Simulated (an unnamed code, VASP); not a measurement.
## One calculation of LaH3, two programs

```
La H
1.0
     0.00000    2.82315    2.82315
     2.82315    0.00000    2.82315
     2.82315    2.82315    0.00000
La H
1 3
Direct
  0.00000 0.00000 0.00000
  0.25000 0.25000 0.25000
  0.75000 0.75000 0.75000
  0.50000 0.50000 0.50000
```

Change from the starting cell: volume scaled by 1.04.

Alike in both runs: task single point; functional PBE; k mesh 8 × 8 × 8; occupations fermi-dirac, width 0.05 eV; no spin polarisation.

```csv
,VASP,unnamed code
version,VASP 6.6.1,unnamed code
potentials or method,"VASP PAW PBE potentials, release 64 (La, H)",unnamed-code PAW
plane-wave cutoff (eV),520,420
valence electrons in the cell,14,14
```

|  | VASP | unnamed code | unnamed code less VASP |
| --- | --- | --- | --- |
| gap on the k mesh at the Fermi level (eV) | none | none | - |
| pressure (GPa) | -3.2 | -3.0 | +0.23 |

A gap of «none» marks a metal or a gap that the smearing closes.

Spin-orbit coupling is left out, which matters for the levels of La.

How long it took:

|  | VASP | unnamed code |
| --- | --- | --- |
| wall time | not given | 0.74 s |
| run on | 1 core | 2 threads |
| processor | AMD EPYC 7R43 (Zen 3) | Arm Neoverse V1 |
| launch command | `mpirun -np 1 vasp_std > vasp.out` | `dft run input.yaml --threads 2 --pin off --max-ram 5120MiB --backend cpu --events-out ev --progress --plain --runs-dir out` |

Each time is that of a single run on a shared host, so it is rough. A run may also have computed things that aren't shown. The unnamed code was a development build. These times show the scale of the cost.
